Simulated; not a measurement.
The following input was run with an electronic-structure code.

```yaml
crystal:
  lattice:
    - [2.9193980238, 0.0, 0.0]
    - [-1.4596990119, 2.5282728524, 0.0]
    - [0.0, 0.0, 4.713]
  atoms:
    - { symbol: Ti, position: [0.6666666667, 0.3333333333, 0.27874] }
    - { symbol: Ti, position: [0.3333333333, 0.6666666667, 0.72126] }
    - { symbol: O, position: [0.0, 0.0, 0.0] }
basis:
  ecutwfc: 420
kpoints:
  mp_grid: { grid: [18, 18, 10] }
hamiltonian:
  xc: pbe
scf:
  occupations: { method: gaussian, width: 0.1 }
output:
  forces: true
  stress: true
  eigenvalues: true
  populations: true
```

Command:
```bash
dft run input.yaml --threads 1 --pin off --max-ram 2560MiB --backend cpu --events-out ev --progress --plain --runs-dir out
```

Computed with DFT PBE, scalar-relativistic, plane waves, PAW.

Part of what the program printed, abridged (final results; tables in files aren't shown):

```
the search or the solves at the SCF's close seem to have found levels that the self-consistency loop had missed (the run counts 2). By its estimate they hold under 1e-12 electrons; where the run keeps them, the occupations were computed again with them
SCF 1 converged in 7 iterations: F = -5569.573770 eV  dr2 = 1.93e-9
SCF converged after 7 iterations
Free energy (F): -5569.573770 eV
Harris-Foulkes:  -5569.573770 eV  (|F-HF|=1.44e-9)
Internal energy: -5569.569589 eV  (E = F + TS)
E sigma→0 (E₀):  -5569.571679 eV
Entropy (-TS):   -0.004181 eV (-1.394 meV/atom)
Fermi energy:    16.158092 eV
--- Per-component energies (eV) ---
  E_band       = -235.550619
  E_kinetic    = 726.904254
  E_local      = -1666.242069  (includes V_loc(G=0)·N_el)
  E_nonlocal   = 63.106861
  E_hartree    = 680.212682
  E_xc         = -271.742134
  E_vxc        = -342.247278  (∫ρ·V_xc dr)
  E_paw        = -2253.455281  (= ΣΔE_a)
  E_vpaw       = -377.499808  (= ΣTr[D̂ρ^β])
  E_aug_tail   = 0.002643  (compensation charges beyond the density's cutoff)
  E_ewald      = -2848.356544
  E_smearing   = -0.004181  (= −TS)
--- Forces (eV/Å), atoms counted from 1 ---
  atom   1  Ti     0.00000000     0.00000000    -1.10789992
  atom   2  Ti     0.00000000     0.00000000     1.10789992
  atom   3  O      0.00000000     0.00000000     0.00000000
--- Stress (GPa, compression-positive) ---
        9.893423       0.000000       0.000000
        0.000000       9.893423       0.000000
        0.000000       0.000000      15.893696
  P = ⅓ Tr σ = 11.8935 GPa (118.935 kbar)
--- Band table (eV; the first three rows and the last of 330) ---
  k-point 0: bands = ["-40.9989", "-40.8168", "-17.7411", "-16.9625", "-16.9625", "-16.8506", "-16.8369", "-16.8369", "-4.9511", "8.5262", "10.3681", "10.3681", "12.4045", "15.6859", "16.5097", "16.5837", "16.5837", "17.0673", "17.0673"]
  k-point 1: bands = ["-40.9963", "-40.8195", "-17.7225", "-16.9613", "-16.9613", "-16.8719", "-16.8381", "-16.8381", "-4.9437", "8.4723", "10.3588", "10.3588", "12.5275", "15.5582", "16.5809", "16.5809", "16.6523", "17.0332", "17.0332"]
  k-point 2: bands = ["-40.9890", "-40.8270", "-17.6686", "-16.9581", "-16.9581", "-16.9328", "-16.8413", "-16.8413", "-4.9245", "8.3415", "10.3352", "10.3352", "12.8605", "15.3075", "16.4964", "16.4964", "16.9360", "17.1475", "17.1475"]
  k-point 329: bands = ["-40.8142", "-40.8142", "-17.4763", "-17.4763", "-17.3675", "-17.2567", "-16.9424", "-16.9424", "-4.3866", "8.5796", "8.5796", "9.2774", "14.4815", "15.2728", "15.2728", "17.5588", "17.5588", "17.8130", "18.9503"]
--- Löwdin populations: 3 sites ---
  site symbol q [e]
     0     Ti     11.5212
     1     Ti     11.5212
     2      O      6.7171
  spilling = 0.008014 (of n_electrons = 30.000000)
```

The run converged.

It took 11 s on 1 thread of AMD EPYC 7R43 64-Core Processor (Zen 3), on a shared host, peak memory 0.51 GiB.

Spin polarisation was left out, and a magnetic state may lie lower.